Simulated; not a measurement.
LiHg: frozen-core PAW against all-electron methods

```xyz
2
Lattice="3.3013 0.0000 0.0000 0.0000 3.3013 0.0000 0.0000 0.0000 3.3013" Properties=species:S:1:pos:R:3 pbc="T T T"
Li    1.6507    1.6507    1.6507
Hg    0.0000    0.0000    0.0000
```

Atoms are numbered in the order listed.

The cell is the one relaxed in the Materials Project (mp-2012), not relaxed further here; entries there can be hypothetical.

Spin–orbit coupling is left out, though it moves levels of the heavy atoms by tenths of an eV or more.

All numbers are computed: DFT, r2SCAN, PAW with the program's default frozen-core files, scalar-relativistic; DFT, r2SCAN, all-electron PAW with datasets made for the crystal, scalar-relativistic; DFT, r2SCAN, all-electron LAPW, scalar-relativistic.

For PAW: a Γ-centred 10×10×10 k mesh, Fermi–Dirac smearing of 0.05 eV, cutoff 500 eV, no spin polarisation; the PAW files were made with PBE, and the program remakes their frozen cores for this functional. The crystal-made all-electron datasets (AE datasets) take a cutoff of 260 eV at this cell. LAPW targets a basis error of 0.25 meV/atom. The runs share mesh, smearing and spin set-up. Plane-wave (PAW) pressures include the program's estimate of the Pulay term.

Stress and pressure are positive in compression.

Levels count from the Fermi level.

```
                      quantity     PAW  AE datasets    LAPW
                pressure (GPa)   -0.39        -0.38   -0.38
highest filled level at Γ (eV)  -7.189       -7.188  -7.188
  lowest empty level at Γ (eV)   5.437        5.438   5.438
highest filled level at R (eV)  -6.709       -6.708  -6.708
  lowest empty level at R (eV)   1.023        1.021   1.020
highest filled level at X (eV)  -2.607       -2.607  -2.607
  lowest empty level at X (eV)   9.550        9.548   9.548
```

Timing: 3 timed runs behind this (inputs of 2 atoms) took 10 to 15 s of wall time each, on one thread of Intel Xeon 6975P-C (Granite Rapids). Launch command: `dft run input.yaml --threads 1 --pin off --max-ram 2048MiB --backend cpu --events-out ev --progress --plain --runs-dir out`. The hosts were shared, and the program was a development build.
